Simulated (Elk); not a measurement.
Files that Elk wrote for LaSb, in atomic units. Computed with Elk 11.2.3 with local patches, DFT, PBE, all-electron APW+lo, Dirac cores, scalar-relativistic bands.

```xyz
2
Lattice="4.1705 0.0000 0.0000 0.0000 4.1705 0.0000 0.0000 0.0000 3.5037" Properties=species:S:1:pos:R:3 pbc="T T T"
La    0.0000    0.0000    0.0000
Sb    2.0852    2.0852    1.7519
```

The cell is the one relaxed in the Materials Project (mp-10177), not relaxed further here; entries there can be hypothetical.

Sampling and basis: a Γ-centred 7×7×8 k mesh, Fermi–Dirac smearing of 0.0816 eV, R·Kmax = 8 on the mean sphere radius, lmax = 10, no spin polarisation; local orbitals for empty d or f shells were added to the species files; no run of a second program bears this one out, and levels, gaps and moments can depend on Elk's basis and start.

EVALCORE.OUT

```
Species :    1 (La), atom :    1
 n =  1, l =  0, k =  1 :   -1422.386738    
 n =  2, l =  0, k =  1 :   -225.8739395    
 n =  2, l =  1, k =  1 :   -212.9816244    
 n =  2, l =  1, k =  2 :   -197.7987209    
 n =  3, l =  0, k =  1 :   -47.87487107    
 n =  3, l =  1, k =  1 :   -42.44196718    
 n =  3, l =  1, k =  2 :   -39.48266581    
 n =  3, l =  2, k =  2 :   -29.97170499    
 n =  3, l =  2, k =  3 :   -29.33860773    
 n =  4, l =  0, k =  1 :   -9.227059342    
 n =  4, l =  1, k =  1 :   -7.228605167    
 n =  4, l =  1, k =  2 :   -6.599660888    
 n =  4, l =  2, k =  2 :   -3.325145748    
 n =  4, l =  2, k =  3 :   -3.216048613    
Species :    2 (Sb), atom :    1
 n =  1, l =  0, k =  1 :   -1112.461130    
 n =  2, l =  0, k =  1 :   -168.8083107    
 n =  2, l =  1, k =  1 :   -157.8891909    
 n =  2, l =  1, k =  2 :   -148.6349724    
 n =  3, l =  0, k =  1 :   -32.69430566    
 n =  3, l =  1, k =  1 :   -28.23243451    
 n =  3, l =  1, k =  2 :   -26.52476618    
 n =  3, l =  2, k =  2 :   -18.64934821    
 n =  3, l =  2, k =  3 :   -18.29446494    
 n =  4, l =  0, k =  1 :   -4.964252751    
 n =  4, l =  1, k =  1 :   -3.455812110    
 n =  4, l =  1, k =  2 :   -3.140287701
```

LINENGY.OUT

```
Species : 1 (La), atom : 1
 APW functions :
  l = 0, energy derivative = 0 :   0.1500000000    
  l = 1, energy derivative = 0 :   0.1500000000    
  l = 2, energy derivative = 0 :   0.1500000000    
  l = 3, energy derivative = 0 :   0.1500000000    
  l = 4, energy derivative = 0 :   0.1500000000    
  l = 5, energy derivative = 0 :   0.1500000000    
  l = 6, energy derivative = 0 :   0.1500000000    
  l = 7, energy derivative = 0 :   0.1500000000    
  l = 8, energy derivative = 0 :   0.1500000000    
  l = 9, energy derivative = 0 :   0.1500000000    
  l = 10, energy derivative = 0 :   0.1500000000    
 local-orbital functions :
  l.o. = 1, l = 0, energy derivative = 0 :   0.1500000000    
  l.o. = 1, l = 0, energy derivative = 1 :   0.1500000000    
  l.o. = 2, l = 1, energy derivative = 0 :   0.1500000000    
  l.o. = 2, l = 1, energy derivative = 1 :   0.1500000000    
  l.o. = 3, l = 2, energy derivative = 0 :   0.1500000000    
  l.o. = 3, l = 2, energy derivative = 1 :   0.1500000000    
  l.o. = 4, l = 0, energy derivative = 0 :   0.1500000000    
  l.o. = 4, l = 0, energy derivative = 0 :  -0.8876958266    
  l.o. = 5, l = 1, energy derivative = 0 :   0.1500000000    
  l.o. = 5, l = 1, energy derivative = 0 :  -0.2567687641    
  l.o. = 6, l = 3, energy derivative = 0 :   0.5000000000    
  l.o. = 6, l = 3, energy derivative = 1 :   0.5000000000    
  l.o. = 7, l = 3, energy derivative = 0 :   0.5000000000    
  l.o. = 7, l = 3, energy derivative = 1 :   0.5000000000    
  l.o. = 7, l = 3, energy derivative = 2 :   0.5000000000    
Species : 2 (Sb), atom : 1
 APW functions :
  l = 0, energy derivative = 0 :   0.1500000000    
  l = 1, energy derivative = 0 :   0.1500000000    
  l = 2, energy derivative = 0 :   0.1500000000    
  l = 3, energy derivative = 0 :   0.1500000000    
  l = 4, energy derivative = 0 :   0.1500000000    
  l = 5, energy derivative = 0 :   0.1500000000    
  l = 6, energy derivative = 0 :   0.1500000000    
  l = 7, energy derivative = 0 :   0.1500000000    
  l = 8, energy derivative = 0 :   0.1500000000    
  l = 9, energy derivative = 0 :   0.1500000000    
  l = 10, energy derivative = 0 :   0.1500000000    
 local-orbital functions :
  l.o. = 1, l = 0, energy derivative = 0 :   0.1500000000    
  l.o. = 1, l = 0, energy derivative = 1 :   0.1500000000    
  l.o. = 2, l = 1, energy derivative = 0 :   0.1500000000    
  l.o. = 2, l = 1, energy derivative = 1 :   0.1500000000    
  l.o. = 3, l = 2, energy derivative = 0 :   0.1500000000    
  l.o. = 3, l = 2, energy derivative = 1 :   0.1500000000    
  l.o. = 4, l = 2, energy derivative = 0 :   0.1500000000    
  l.o. = 4, l = 2, energy derivative = 0 :  -0.7296190311    
  l.o. = 5, l = 0, energy derivative = 0 :   0.1500000000    
  l.o. = 5, l = 0, energy derivative = 0 :   0.2288788847
```

EFG.OUT

```
(electric field gradient tensor is in Cartesian coordinates)
Species :    1 (La), atom :    1
 EFG tensor :
  0.3848104402     -0.2664288400E-17  0.6017969935E-16
 -0.2664288400E-17  0.3848104402      0.3145722104E-16
  0.6017969935E-16  0.3145722104E-16 -0.7696208804    
 trace :   0.2664535259E-14
 eigenvalues :
 -0.7696208804      0.3848104402      0.3848104402    
Species :    2 (Sb), atom :    1
 EFG tensor :
   1.311276641      0.6167553380E-16  0.2440789601E-15
  0.6167553380E-16   1.311276641      0.4080814323E-16
  0.2440789601E-15  0.4080814323E-16  -2.622553282    
 trace :  -0.4130029652E-13
 eigenvalues :
  -2.622553282       1.311276641       1.311276641
```

Task: Convert the first atom's largest eigenvalue in EFG.OUT to Vzz in SI units.

Result: Elk prints second derivatives of an electron's potential energy, so Vzz = −(-0.7696) × 9.7174×10²¹ V/m² = 7.48×10²¹ V/m².

Task: The reference level, the Fermi level, lies at 0.31566 Ha. How far below it, in eV, is the 4s level of the first atom?

Result: 259.67 eV.

Time and hardware: the Elk run behind this (2 atoms in its input) took 67 s of wall time on one thread of Arm Neoverse V2. The command was `OMP_NUM_THREADS=1 elk`. The host was shared, so the time is rough.
